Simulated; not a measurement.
## LiBr: do energies and stresses tell the same story?

The calculation used an electronic-structure code, DFT r2SCAN, scalar-relativistic, plane waves, PAW.

Settings: cutoff 500 eV, Γ-centred mesh 6×6×4 on the computed 4-atom cell, Gaussian smearing of 0.02 eV; no spin polarisation.

Relaxed cell: P6_3mc, a = 4.156 Å, b = 4.156 Å, c = 6.695 Å, α = 90.00°, β = 90.00°, γ = 120.00°, 4 atoms in the primitive cell. This wurtzite form isn't the usual stable structure of the compound.

Energies at zero smearing and pressures from the stress tensor, at volumes with shape and atoms relaxed:
```csv
V (Å³/atom),E − E(first) (meV/atom),P (GPa)
23.532,0.00,1.48
24.283,-5.01,0.68
25.034,-6.56,0.00
25.785,-5.14,-0.59
26.536,-1.20,-1.08
```

Question: Check P = −dE/dV between neighbouring volumes, and get the bulk modulus from the pressures alone.

Answer: With 1 eV/Å³ = 160.2 GPa:
| middle V (Å³/atom) | −ΔE/ΔV (GPa) | mean P (GPa) |
| --- | --- | --- |
| 23.908 | 1.069 | 1.081 |
| 24.659 | 0.330 | 0.338 |
| 25.410 | -0.303 | -0.294 |
| 26.161 | -0.840 | -0.834 |

The two differ by 0.01 GPa at most. The mean of two end pressures misses the average over a step by about ΔV² P″/12, up to 0.01 GPa here; with that taken off 0.00 GPa remains. Around V = 25.034 Å³/atom, the two neighbours give B = −V ΔP/ΔV = 25.034 × 1.26 / 1.502 = 21.1 GPa, against B0 = 21.0 GPa from the Birch–Murnaghan fit of the energies.

Cost: 6 runs of about 2.5 core-minutes in all, on Arm Neoverse V2 (shared hosts).